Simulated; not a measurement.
The calculation used an electronic-structure code, DFT PBE, scalar-relativistic, plane waves, PAW. Settings: cutoff 420 eV, Γ-centred meshes spaced at most about 0.3 Å⁻¹, and about 0.25 Å⁻¹ or finer for metals (2π included), Gaussian smearing. No spin polarisation in the final relaxations.

Temperature and zero-point effects are left out.

Two relaxed structures of InCu2:

A.

```xyz
3
Lattice="3.4537 0.0000 0.0000 0.0000 3.4537 0.0000 0.0000 0.0000 4.3834" Properties=species:S:1:pos:R:3 pbc="T T T"
In    0.0000    0.0000    0.0000
Cu    0.0000    1.7268    2.1917
Cu    1.7268    0.0000    2.1917
```

B.

```xyz
6
Lattice="4.8063 0.0000 0.0000 -2.4031 4.1624 0.0000 0.0000 0.0000 8.1749" Properties=species:S:1:pos:R:3 pbc="T T T"
In    0.0000    0.0000    2.5215
In    0.0000    0.0000    5.6534
Cu    2.4031    0.0000    4.0874
Cu   -1.2016    2.0812    4.0874
Cu    1.2016    2.0812    4.0874
Cu    0.0000    0.0000    0.0000
```

Question: Which is lower in energy, and by how much?

Answer: A is lower, by 0.33 eV/atom. A has space group P4/mmm (No. 123), 17.4 Å³/atom and no gap on its mesh; B has space group P6/mmm (No. 191), 27.3 Å³/atom and no gap. Counting all near atoms (those within 1.25 times the shortest distance at each site; a plus sign parts nearer from farther groups; a slash parts the counts of unlike sites), A has In 8+4, Cu 4+4 and B has In 1+7, Cu 2/4+4. The denser one is the lower, and pressure would at first widen the difference. Even the lower one lies +0.15 eV/atom against the reference forms of the elements (uncorrected), so neither is stable at this level. In A, around In lie 8 Cu at 2.79 Å and 4 In at 3.45 Å; around Cu lie 4 Cu at 2.44 Å and 4 In at 2.79 Å. In B, In is surrounded by 1 Cu at 2.52 Å, 6 Cu at 2.87 Å and 1 In at 3.13 Å; around Cu on a site of symmetry mmm lie 4 Cu at 2.40 Å and 4 In at 2.87 Å; around Cu on a site of symmetry 6/mmm lie 2 In at 2.52 Å. Both come from invented guesses. A third cell relaxed alike, in P6_3/mmc (a cell as deposited in COD), lies 62 meV/atom below the lower of the two.

Cells relaxed within their symmetry can be saddle points.

Cost: 3 of the runs behind this (PBE cell relaxation; inputs of 3 to 6 atoms) needed 72 s to 6.6 min of wall time each, on one thread of Intel Xeon at 2.7 GHz. Launch command: `dft run input.yaml --threads 1 --pin off --max-ram 2560MiB --backend cpu --events-out ev --progress --plain --runs-dir out`. The hosts were shared, and the program was a development build.
